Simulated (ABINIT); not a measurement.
# HgS (Fm-3m) in ABINIT: single point with PBE

Aim: the single point of HgS with PBE.

Program: ABINIT 10.8.3 (patched build). These are calculated values, not measurements. Logs are shortened: lines on timing, memory, paths and dates and some standing lists are left out, and cuts for length are marked. The log counts tension as positive stress, the text compression.

### Step 1. The crystal as given

The structure is cubic, space group Fm-3m (No. 225). The conventional cell has a = 5.582 Å, b = 5.582 Å, c = 5.582 Å, α = 90.00°, β = 90.00°, γ = 90.00°. Around Hg (site symmetry m-3m) lie 6 S at 2.79 Å. Around S (site symmetry m-3m) lie 6 Hg at 2.79 Å.

Measurements of this composition are mostly on another form, of space group No. 152.

### Step 2. Single point, PBE, spin-orbit coupling, no magnetisation

Input file run.abi:

```
# Pseudopotentials
pp_dirpath "./"
pseudos "Hg.upf, S.upf"

# Structure
acell 3.9467377124 3.9467377124 3.9467377124 Angstrom
rprim
     0.0000000000     0.7071067812     0.7071067812
     0.7071067812     0.0000000000     0.7071067812
     0.7071067812     0.7071067812     0.0000000000
ntypat 2
znucl 80 16
natom 2
typat 1 2
xred
     0.0000000000     0.0000000000     0.0000000000
     0.5000000000     0.5000000000     0.5000000000

# Plane-wave basis
ecut 789.130201 eV

# k points
kptopt 1
ngkpt 6 6 6
nshiftk 1
shiftk 0.0 0.0 0.0

# Exchange and correlation
ixc 11

# Bands and occupations
nband 34
occopt 3
tsmear 0.05 eV

# Spin
nspinor 2
nspden 1
so_psp 2*1

# SCF cycle
nstep 100
tolvrs 1.0e-10

# Output
iomode 3
prtwf 0
prtden 0
prteig 0
prtebands 0
```

Potentials or basis: PseudoDojo NC FR PBE v0.4 standard.

The run is started by

```sh
$ abinit run.abi > log 2>&1
```

run.abo:

```text
.Version 10.8.3 of ABINIT
 Symmetries : space group Fm -3 m (#225); Bravais cF (face-center cubic)
================================================================================
 Values of the parameters that define the memory need of the present run
     intxc =       0    ionmov =       0      iscf =       7    lmnmax =      22
     lnmax =      22     mgfft =      40  mpssoang =       7    mqgrid =    3001
     natom =       2  nloc_mem =       1    nspden =       1   nspinor =       2
    nsppol =       1      nsym =      48    n1xccc =    2501    ntypat =       2
    occopt =       3   xclevel =       2
       mpw =        2202          nfft =       64000          nkpt =          16
================================================================================
================================================================================

--------------------------------------------------------------------------------
------------- Echo of variables that govern the present computation ------------
--------------------------------------------------------------------------------
 -outvars: echo values of preprocessed input variables --------
            acell      7.4582533672E+00  7.4582533672E+00  7.4582533672E+00 Bohr
              amu      2.00590000E+02  3.20660000E+01
             ecut      2.90000000E+01 Hartree
              ixc          11
         kptrlatt        6    0    0      0    6    0      0    0    6
          kptrlen      4.47495202E+01
            natom           2
            nband          34
            ngfft          40      40      40
             nkpt          16
          nspinor           2
            nstep         100
             nsym          48
           ntypat           2
           occopt           3
           prtden           0
        prtebands           0
           prteig           0
            prtwf           0
            rprim      0.0000000000E+00  7.0710678120E-01  7.0710678120E-01
                       7.0710678120E-01  0.0000000000E+00  7.0710678120E-01
                       7.0710678120E-01  7.0710678120E-01  0.0000000000E+00
          spgroup         225
           tolvrs      1.00000000E-10
           tsmear      1.83746611E-03 Hartree
            typat      1  2
           xangst      0.0000000000E+00  0.0000000000E+00  0.0000000000E+00
                       2.7907650001E+00  2.7907650001E+00  2.7907650001E+00
            xcart      0.0000000000E+00  0.0000000000E+00  0.0000000000E+00
                       5.2737815319E+00  5.2737815319E+00  5.2737815319E+00
             xred      0.0000000000E+00  0.0000000000E+00  0.0000000000E+00
                       5.0000000000E-01  5.0000000000E-01  5.0000000000E-01
            znucl       80.00000   16.00000

================================================================================

 chkinp: Checking input parameters for consistency.

================================================================================
== DATASET  1 ==================================================================

--- !DatasetInfo
iteration_state: {dtset: 1, }
dimensions: {natom: 2, nkpt: 16, mband: 34, nsppol: 1, nspinor: 2, nspden: 1, mpw: 2202, }
cutoff_energies: {ecut:  29.0, pawecutdg:  -1.0, }
electrons: {nelect:   2.60000000E+01, charge:   0.00000000E+00, occopt:   3.00000000E+00, tsmear:   1.83746611E-03, }
meta: {optdriver: 0, ionmov: 0, optcell: 0, iscf: 7, paral_kgb: 0, }
...

 Exchange-correlation functional for the present dataset will be:
  GGA: Perdew-Burke-Ernzerhof functional - ixc=11
  J.P.Perdew, K.Burke, M.Ernzerhof, PRL 77, 3865 (1996)

 Real(R)+Recip(G) space primitive vectors, cartesian coordinates (Bohr,Bohr^-1):
 R(1)=  0.0000000  5.2737815  5.2737815  G(1)= -0.0948086  0.0948086  0.0948086
 R(2)=  5.2737815  0.0000000  5.2737815  G(2)=  0.0948086 -0.0948086  0.0948086
 R(3)=  5.2737815  5.2737815  0.0000000  G(3)=  0.0948086  0.0948086 -0.0948086
 Unit cell volume ucvol=  2.9335696E+02 bohr^3
 Angles (23,13,12)=  6.00000000E+01  6.00000000E+01  6.00000000E+01 degrees

 getcut: wavevector=  0.0000  0.0000  0.0000  ngfft=  40  40  40
         ecut(hartree)=     29.000   => boxcut(ratio)=   2.21237

 getcut : COMMENT -
  Note that boxcut > 2.2 ; recall that boxcut=Gcut(box)/Gcut(sphere) = 2
  is sufficient for exact treatment of convolution.
  Such a large boxcut is a waste : you could raise ecut
  e.g. ecut=   35.485871 Hartrees makes boxcut=2

--- Pseudopotential description ------------------------------------------------
- pspini: atom type   1  psp file is ./Hg.upf
12 -101130 3 -1 1246                          pspcod,pspxc,lmax,lloc,mmax
     nproj     2     4     4     2
     spin-orbit psp
        nprojso     4     4     2

- pspini: atom type   2  psp file is ./S.upf
12 -101130 2 -1 1146                          pspcod,pspxc,lmax,lloc,mmax
     nproj     2     3     2     0
     spin-orbit psp
        nprojso     3     3     0

   1.02707157E+03                                ecore*ucvol(ha*bohr**3)
--------------------------------------------------------------------------------

================================================================================

--- !BeginCycle
iteration_state: {dtset: 1, }
solver: {iscf: 7, nstep: 100, nline: 4, wfoptalg: 0, }
tolerances: {tolvrs: 1.00E-10, }
...

     iter   Etot(hartree)      deltaE(h)  residm     vres2
 ETOT  1  -177.73698252820    -1.777E+02 1.556E-01 1.829E+02
 ETOT  2  -177.88495796538    -1.480E-01 2.120E-02 5.636E+01
 ETOT  3  -177.89363740111    -8.679E-03 2.126E-03 1.385E+00
 ETOT  4  -177.89382091280    -1.835E-04 1.664E-03 9.170E-02
 ETOT  5  -177.89384307480    -2.216E-05 3.650E-04 7.502E-03
 ETOT  6  -177.89384404437    -9.696E-07 5.592E-04 1.352E-04
 ETOT  7  -177.89384406260    -1.822E-08 2.324E-04 6.527E-06
 ETOT  8  -177.89384406358    -9.813E-10 7.518E-04 2.520E-07
 ETOT  9  -177.89384406362    -3.772E-11 1.859E-04 6.915E-11

 At SCF step    9       vres2   =  6.92E-11 < tolvrs=  1.00E-10 =>converged.

 Cartesian components of stress tensor (hartree/bohr^3)
  sigma(1 1)=  4.46970817E-05  sigma(3 2)=  0.00000000E+00
  sigma(2 2)=  4.46970817E-05  sigma(3 1)=  0.00000000E+00
  sigma(3 3)=  4.46970817E-05  sigma(2 1)=  0.00000000E+00

--- !ResultsGS
iteration_state: {dtset: 1, }
comment   : Summary of ground state results
lattice_vectors:
- [  0.0000000,   5.2737815,   5.2737815, ]
- [  5.2737815,   0.0000000,   5.2737815, ]
- [  5.2737815,   5.2737815,   0.0000000, ]
lattice_lengths: [   7.45825,    7.45825,    7.45825, ]
lattice_angles: [ 60.000,  60.000,  60.000, ] # degrees, (23, 13, 12)
lattice_volume:   2.9335696E+02
convergence: {deltae: -3.772E-11, res2:  6.915E-11, residm:  1.859E-04, diffor: null, }
etotal    :  -1.77893844E+02
entropy   :   0.00000000E+00
fermie    :   2.46577315E-01
cartesian_stress_tensor: # hartree/bohr^3
- [  4.46970817E-05,   0.00000000E+00,   0.00000000E+00, ]
- [  0.00000000E+00,   4.46970817E-05,   0.00000000E+00, ]
- [  0.00000000E+00,   0.00000000E+00,   4.46970817E-05, ]
pressure_GPa:  -1.3150E+00
xred      :
- [  0.0000E+00,   0.0000E+00,   0.0000E+00, Hg]
- [  5.0000E-01,   5.0000E-01,   5.0000E-01,  S]
cartesian_forces: # hartree/bohr
- [ -0.00000000E+00,  -0.00000000E+00,  -0.00000000E+00, ]
- [ -0.00000000E+00,  -0.00000000E+00,  -0.00000000E+00, ]
force_length_stats: {min:   0.00000000E+00, max:   0.00000000E+00, mean:   0.00000000E+00, }
...

 Integrated electronic density in atomic spheres:
 ------------------------------------------------
 Atom  Sphere_radius  Integrated_density
    1        2.00000         16.51494695
    2        2.00000          3.82386485
================================================================================

 ----iterations are completed or convergence reached----

 Mean square residual over all n,k,spin=   46.326E-08; max=  18.586E-05
 reduced coordinates (array xred) for    2 atoms
       0.000000000000      0.000000000000      0.000000000000
       0.500000000000      0.500000000000      0.500000000000
 rms dE/dt=  0.0000E+00; max dE/dt=  0.0000E+00; dE/dt below (all hartree)
    1       0.000000000000      0.000000000000      0.000000000000
    2       0.000000000000      0.000000000000      0.000000000000

 cartesian coordinates (angstrom) at end:
    1      0.00000000000000     0.00000000000000     0.00000000000000
    2      2.79076500005582     2.79076500005582     2.79076500005582

 cartesian forces (hartree/bohr) at end:
    1     -0.00000000000000    -0.00000000000000    -0.00000000000000
    2     -0.00000000000000    -0.00000000000000    -0.00000000000000
 frms,max,avg= 0.0000000E+00 0.0000000E+00   0.000E+00  0.000E+00  0.000E+00 h/b

 cartesian forces (eV/Angstrom) at end:
    1     -0.00000000000000    -0.00000000000000    -0.00000000000000
    2     -0.00000000000000    -0.00000000000000    -0.00000000000000
 frms,max,avg= 0.0000000E+00 0.0000000E+00   0.000E+00  0.000E+00  0.000E+00 e/A
 length scales=  7.458253367228  7.458253367228  7.458253367228 bohr
              =  3.946737712400  3.946737712400  3.946737712400 angstroms
 Fermi (or HOMO) energy (hartree) =   0.24658   Average Vxc (hartree)=  -0.39473
 Eigenvalues (hartree) for nkpt=  16  k points:
 kpt#   1, nband= 34, wtk=  0.00463, kpt=  0.0000  0.0000  0.0000 (reduced coord)
  -3.94629   -3.94629   -2.54936   -2.54936   -1.87801   -1.87801   -1.87801   -1.87801
  -0.23991   -0.23991   -0.02324   -0.02324   -0.02324   -0.02324    0.04197    0.04197
   0.04224    0.04224    0.04224    0.04224    0.19172    0.19172    0.20036    0.20036
   0.20036    0.20036    0.21050    0.21050    0.57906    0.57908    0.59114    0.59114
   0.59151    0.59355
      occupation numbers for kpt#   1
   1.00000    1.00000    1.00000    1.00000    1.00000    1.00000    1.00000    1.00000
   1.00000    1.00000    1.00000    1.00000    1.00000    1.00000    1.00000    1.00000
   1.00000    1.00000    1.00000    1.00000    1.00000    1.00000    1.00000    1.00000
   1.00000    1.00000    1.00000    1.00000    0.00000    0.00000    0.00000    0.00000
   0.00000    0.00000
 prteigrs : prtvol=0 or 1, do not print more k-points.

--- !EnergyTerms
iteration_state     : {dtset: 1, }
comment             : Components of total free energy in Hartree
kinetic             :  5.16093353664898E+01
hartree             :  4.68356773549344E+01
xc                  : -3.08269032435791E+01
Ewald energy        : -1.07159148659004E+02
psp_core            :  3.50109830748110E+00
local_psp           : -1.49216930324017E+02
non_local_psp       :  7.36357432977271E+00
internal            : -1.77893296867922E+02
'-kT*entropy'       : -5.47195693850311E-04
total_energy        : -1.77893844063616E+02
total_energy_eV     : -4.84073810159737E+03
band_energy         : -1.98428762943484E+01
...

 Cartesian components of stress tensor (hartree/bohr^3)
  sigma(1 1)=  4.46970817E-05  sigma(3 2)=  0.00000000E+00
  sigma(2 2)=  4.46970817E-05  sigma(3 1)=  0.00000000E+00
  sigma(3 3)=  4.46970817E-05  sigma(2 1)=  0.00000000E+00

-Cartesian components of stress tensor (GPa)         [Pressure= -1.3150E+00 GPa]
- sigma(1 1)=  1.31503355E+00  sigma(3 2)=  0.00000000E+00
- sigma(2 2)=  1.31503355E+00  sigma(3 1)=  0.00000000E+00
- sigma(3 3)=  1.31503355E+00  sigma(2 1)=  0.00000000E+00

== END DATASET(S) ==============================================================
================================================================================

 -outvars: echo values of variables after computation  --------
            acell      7.4582533672E+00  7.4582533672E+00  7.4582533672E+00 Bohr
           etotal     -1.7789384406E+02
            fcart     -0.0000000000E+00 -0.0000000000E+00 -0.0000000000E+00
                      -0.0000000000E+00 -0.0000000000E+00 -0.0000000000E+00
            rprim      0.0000000000E+00  7.0710678120E-01  7.0710678120E-01
                       7.0710678120E-01  0.0000000000E+00  7.0710678120E-01
                       7.0710678120E-01  7.0710678120E-01  0.0000000000E+00
           strten      4.4697081718E-05  4.4697081718E-05  4.4697081718E-05
                       0.0000000000E+00  0.0000000000E+00  0.0000000000E+00
           xangst      0.0000000000E+00  0.0000000000E+00  0.0000000000E+00
                       2.7907650001E+00  2.7907650001E+00  2.7907650001E+00
             xred      0.0000000000E+00  0.0000000000E+00  0.0000000000E+00
                       5.0000000000E-01  5.0000000000E-01  5.0000000000E-01
 Calculation completed.
```

Run time: 2 min. Hardware: 1 thread of Arm Neoverse V2, shared host; peak memory 0.1 GiB.

Results:

| Item | Value |
| --- | --- |
| Free energy | -4840.7381 eV |
| Pressure | -1.3 GPa |
| Band gap on the k mesh | none (metal or under the smearing width) |
| Valence electrons inside the program's atomic spheres | Hg 16.51; S 3.82 |

Levels at points of the mesh, in eV from the Fermi level:
| k point | band 22 | band 23 | band 24 | band 25 | band 26 | band 27 | band 28 | band 29 | band 30 | band 31 |
| --- | --- | --- | --- | --- | --- | --- | --- | --- | --- | --- |
| (0.00, 0.00, 0.00) | -1.49 | -1.26 | -1.26 | -1.26 | -1.26 | -0.98 | -0.98 | 9.05 | 9.05 | 9.38 |
| (0.50, 0.00, 0.00) | -4.66 | 0.00 | 0.00 | 0.10 | 0.10 | 2.91 | 2.91 | 4.62 | 4.62 | 5.04 |
| (0.50, 0.50, 0.00) | -4.44 | -2.67 | -2.67 | -2.43 | -2.43 | -1.73 | -1.73 | 6.62 | 6.62 | 8.63 |
